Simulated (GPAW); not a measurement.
Mg5Ge:

```xyz
6
Lattice="0.0000 4.0968 4.0968 4.0968 0.0000 4.0968 4.0968 4.0968 0.0000" Properties=species:S:1:pos:R:3 pbc="T T T"
Ge    0.0000    0.0000    0.0000
Mg    3.0712    5.1223    3.0712
Mg    3.0712    3.0712    5.1223
Mg    5.1223    5.1223    5.1223
Mg    5.1223    3.0712    3.0712
Mg    2.0484    2.0484    2.0484
```

The cell comes from a database or a generator and needn't be the stable form of this composition.

| Item | Value |
| --- | --- |
| Program | GPAW 26.7.0 |
| Task | relaxation of cell and atoms |
| Functional | PBEsol |
| Dispersion | D3(BJ) |
| Potentials or basis | PAW data sets generated in the run's folder for this functional |
| Cutoff | 800 eV |
| Basis | pw |
| k mesh | 4 × 4 × 4 |
| Occupations | fermi-dirac, width 0.05 eV |
| Spin | no spin polarisation |

At the start: pressure -1.9 GPa; volume 22.92 Å³/atom.

Task: Where does the relaxation end?

Result: Over 5 steps the energy falls by 2.4 meV/atom and the volume is 22.53 Å³/atom (-1.7 %); space group F-43m (No. 216, to 0.05 Å).

Step by step:
```tsv
step	energy change (eV)	largest force (eV/Å)	pressure (GPa)	volume (Å³)
1	0.0000	0.0062	-1.91	137.52
2	-0.0030	0.0084	-1.74	137.25
3	-0.0138	0.0321	0.36	134.60
4	-0.0146	0.0245	0.08	135.03
5	-0.0147	0.0174	-0.02	135.15
```

Final structure:
```yaml
crystal:
  lattice:
    - [0.00000, 4.07316, 4.07316]
    - [4.07316, 0.00000, 4.07316]
    - [4.07316, 4.07316, 0.00000]
  atoms:
    - { symbol: Ge, position: [0.00000, 0.00000, 0.00000] }
    - { symbol: Mg, position: [0.62503, 0.12492, 0.62503] }
    - { symbol: Mg, position: [0.62503, 0.62503, 0.12492] }
    - { symbol: Mg, position: [0.62503, 0.62503, 0.62503] }
    - { symbol: Mg, position: [0.12492, 0.62503, 0.62503] }
    - { symbol: Mg, position: [0.25000, 0.25000, 0.25000] }
```

Caveat: the real-space grid changes only in steps as the cell moves; pairwise dispersion overbinds metals, which lowers pressure and volume.

The PBEsol+D3(BJ) cell relaxation behind this (6 atoms in its input) took 2.4 min on one thread of Intel Xeon Platinum 8375C (Ice Lake). The host was shared with other jobs, which can slow a run.
